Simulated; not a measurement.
The system is LuSb.

```xyz
2
Lattice="0.0000 3.0393 3.0393 3.0393 0.0000 3.0393 3.0393 3.0393 0.0000" Properties=species:S:1:pos:R:3 pbc="T T T"
Lu    0.0000    0.0000    0.0000
Sb    3.0393    3.0393    3.0393
```

The cell is a database's computed one.

Base run:

| Property | Result |
| --- | --- |
| Program | unnamed code |
| Functional | BLYP |
| Potentials or basis | built-in PAW |
| Cutoff | 420 eV (not typed: the program's choice for these potentials) |
| k mesh | 8 × 8 × 8 |
| Occupations | fermi-dirac, width 0.05 eV |
| Spin | no spin polarisation |

Its results: band gap on the k mesh none (metal or under the smearing width); pressure 3.7 GPa.

Question: After a change of settings the same cell gave: band gap on the k mesh none (metal or under the smearing width); pressure -2.5 GPa. Which change was it?
A. functional from BLYP to RPBE
B. functional from BLYP to r2SCAN; cutoff from 420 eV (not typed: the program's choice for these potentials) to 500 eV (not typed: the program's choice for these potentials)
C. functional from BLYP to PBEsol
D. functional from BLYP to revPBE

Answer: C.

PBEsol binds more tightly than BLYP, so the same cell stands under less pressure.

Caveats: spin-orbit coupling is left out, which moves the levels of the heavy elements; the PAW data sets come from PBE, with cores solved anew for the run's functional, which leaves a small shift of forces and pressure.

Runs at the PBE level aren't shown here.

Wall-clock times with 2 atoms in the input: RPBE band structure, 2.2 s; revPBE band structure, 2.3 s; PBEsol band structure, 2.4 s; BLYP band structure, 2.6 s; r2SCAN band structure, 6.2 s. They ran on 2 threads of Intel Xeon Platinum 8488C (Sapphire Rapids). Each time covers all that its run computed. The hosts were shared, so the times are rough. The program was a development build.
